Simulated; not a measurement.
Task: a charge-density difference against the sublattices of AlAs, space group P6_3mc, with the DFT code, driven from Python. Give the script and its output. Settings (first run): LDA, PAW, cutoff 460 eV, 6×6×3 k-points, Fermi-Dirac smearing of 0.1 eV.

```
CELL_PARAMETERS angstrom
4.00239 0.00000 0.00000
-2.00120 3.46617 0.00000
0.00000 0.00000 6.57780
ATOMIC_POSITIONS crystal
Al 0.33333 0.66667 0.00068
Al 0.66667 0.33333 0.50068
As 0.33333 0.66667 0.37532
As 0.66667 0.33333 0.87532
```

The script, `alas.py`:
```python
'''Density difference of AlAs against its sublattices.'''

import warnings

import dft as az
import numpy as np

VECTORS = np.array([
    [4.002394, 0.0, 0.0],
    [-2.001197, 3.466175, 0.0],
    [0.0, 0.0, 6.577805],
])
SITES = [
    ('Al', (1 / 3, 2 / 3, 0.000683)),
    ('Al', (2 / 3, 1 / 3, 0.500683)),
    ('As', (1 / 3, 2 / 3, 0.375317)),
    ('As', (2 / 3, 1 / 3, 0.875317)),
]


def make_crystal(cell):
    crystal = az.Crystal(lattice=az.Lattice.of(cell))
    for symbol, position in SITES:
        crystal = crystal.atom(symbol, position)
    return crystal

warnings.simplefilter('ignore', az.DeckWarning)

# one cutoff and one grid for all runs, so that the fields can be subtracted
def solve(crystal):
    return (
        crystal.calculation()
        .functional(az.Functional.LDA)
        .occupations(az.OccupationsMethod.FERMI_DIRAC)
        .basis(460, grid_basis='typed')
        .kpoints(6, 6, 3)
        .density()
        .run(threads=1)
    )


whole = solve(make_crystal(VECTORS))
difference = whole.density().channels[0].density_e_per_ang3.copy()
binding = whole.report['free_energy_ev']
for element in ['Al', 'As']:
    part = az.Crystal(lattice=az.Lattice.of(VECTORS))
    for symbol, position in SITES:
        if symbol == element:
            part = part.atom(symbol, position)
    alone = solve(part)
    difference -= alone.density().channels[0].density_e_per_ang3
    binding -= alone.report['free_energy_ev']
    print(f'{element} sublattice: {alone.report["n_electrons"]:g} electrons, {alone.report["n_iterations"]} iterations')

voxel = abs(np.linalg.det(VECTORS)) / difference.size
print(f'energy of the crystal less its unpolarised sublattices: {binding / len(SITES):.4f} eV/atom')
print(f'net charge of the difference {difference.sum() * voxel:.5f} e, charge rearranged {0.5 * np.abs(difference).sum() * voxel:.3f} e')
print(f'extremes {difference.min():.4f} and {difference.max():.4f} e/A^3')
for (symbol, position) in SITES:
    index = tuple(int(round(p * n)) % n for p, n in zip(position, difference.shape))
    print(f'  change of the pseudo-density at the grid point nearest {symbol}: {difference[index]:+.4f} e/A^3')
profile = difference.mean(axis=(0, 1))
print('planar mean along the third vector:', np.round(profile[:: max(len(profile) // 12, 1)], 4))
```

```console
$ python alas.py
Al sublattice: 6 electrons, 6 iterations
As sublattice: 30 electrons, 6 iterations
energy of the crystal less its unpolarised sublattices: -2.7380 eV/atom
net charge of the difference 0.00000 e, charge rearranged 1.251 e
extremes -0.0629 and 0.1636 e/A^3
  change of the pseudo-density at the grid point nearest Al: -0.0410 e/A^3
  change of the pseudo-density at the grid point nearest Al: -0.0410 e/A^3
  change of the pseudo-density at the grid point nearest As: +0.0662 e/A^3
  change of the pseudo-density at the grid point nearest As: +0.0662 e/A^3
planar mean along the third vector: [ 0.0063 -0.0215 -0.0061  0.0002 -0.0022  0.0231  0.0063 -0.0215 -0.0061
  0.0002 -0.0022  0.0231]
```

Reading the output:
- These settings explore the input space; cutoff and mesh may be short of convergence.
- Densities and potentials on the grid are those of the valence electrons, and inside the cores they hang on the potentials used.
- This cell is a computed structure, which may not be the phase found in nature.
- Charge moved counts every rearrangement, bonding and polarisation too, and is no transfer between atoms; the bare sublattices are artificial references. Values near the nuclei depend on the potentials.
- The whole script took 9.6 s on 1 thread of Arm Neoverse N1, on a shared host, peak memory 0.38 GiB.
